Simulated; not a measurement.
**Cd2SeS: the effect of functional**

Cd2SeS:

```
Cd Se S
1.0
     4.32611    0.00000    0.00000
    -2.16306    3.74653    0.00000
     0.00000    0.00000    7.05428
Cd Se S
2 1 1
Cartesian
  0.0000 2.4977 0.0680
  0.0000 0.0000 3.4582
  0.0000 2.4977 4.4142
  0.0000 0.0000 0.8633
```

The cell comes from a database or a generator and needn't be the stable form of this composition.

The cell isn't the ideal one: volume scaled by 1.02.

Alike in all runs:

- Program: an electronic-structure code
- Task: single point
- Potentials or basis: all-electron LAPW, scalar-relativistic
- Cutoff: 242 eV (chosen from the basis error)
- Basis error allowed: 0.002 eV/atom
- k mesh: 7 × 7 × 4
- Occupations: fermi-dirac, width 0.05 eV
- Spin: no spin polarisation

```csv
functional,gap on the mesh (eV),pressure (GPa),largest force (eV/Å)
LDA,0.37,-5.5,0.03
PBEsol,0.52,-3.7,0.02
r2SCAN,?,?,?
```

Task: What does the run with functional r2SCAN give?

Result: gap on the mesh 1.11 eV; pressure -2.6 GPa; largest force 0.02 eV/Å.

Timing: 3 timed runs behind this (inputs of 4 atoms) took 31 to 45 s of wall time each, on 2 threads of Arm Neoverse V1 or Arm Neoverse V2. The hosts were shared, and the program was a development build.
